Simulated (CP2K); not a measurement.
## AlP under changes of volume

One of the cells (20.246 Å³/atom); the others are scaled copies at fixed shape and fractional positions:

```
CELL_PARAMETERS angstrom
3.85444 0.00000 0.00000
1.92722 3.33804 0.00000
1.92722 1.11268 3.14714
ATOMIC_POSITIONS crystal
P 0.75000 0.75000 0.75000
Al 0.00000 0.00000 0.00000
```

* Program: CP2K 2026.2
* Functional: PBE
* Potentials or basis: POTENTIAL_UZH P GTH-PBE-q5, Al GTH-PBE-q3; TZVP-MOLOPT-PBE-GTH basis
* Density cutoff: 6123 eV
* k mesh: 8 × 8 × 8
* Occupations: fermi-dirac, width 0.05 eV
* Spin: no spin polarisation

| volume (Å³/atom) | energy over the lowest point (meV/atom) | pressure (GPa) | gap on the mesh (eV) |
| --- | --- | --- | --- |
| 19.031 | 49.61 | 9.2 | 1.51 |
| 19.436 | 29.29 | 6.9 | 1.55 |
| 19.841 | 14.69 | 4.7 | 1.60 |
| 20.246 | 5.26 | 2.8 | 1.64 |
| 20.651 | ? | ? | ? |
| 21.056 | 0.00 | -0.6 | 1.72 |
| 21.461 | 3.34 | -2.0 | 1.75 |

What does the run at 20.651 Å³/atom give?

Energy over the lowest point 0.50 meV/atom; pressure 1.0 GPa; gap on the mesh 1.68 eV.

Worked out: A Birch-Murnaghan fit of order 3 (a polynomial in V^(-2/3)) to the other rows has its minimum at 20.90 Å³/atom with B0 = V·E''(V) = 81 GPa and B' = 4.1. It gives 0.51 meV/atom at 20.651 Å³/atom, against the run's 0.50, and -dE/dV = 1.0 GPa, against 1.0. A straight line through the other rows of the gap, of slope 2.03 eV per unit of ln V, gives 1.68 eV, against the run's 1.68.

Energies are extrapolated to zero smearing.

Caveats: the basis of atomic orbitals isn't converged, which shifts pressures, moduli and gaps.

A mesh can miss the band edges.

Timing: 7 timed runs behind this (PBE single point; inputs of 2 atoms) took 20 to 29 s of wall time each (median 23 s), on one thread of Arm Neoverse V1. Launch command: `OMP_NUM_THREADS=1 cp2k.psmp -i alp_eos.inp -o alp_eos.out`. The hosts were shared with other jobs, which can slow a run.
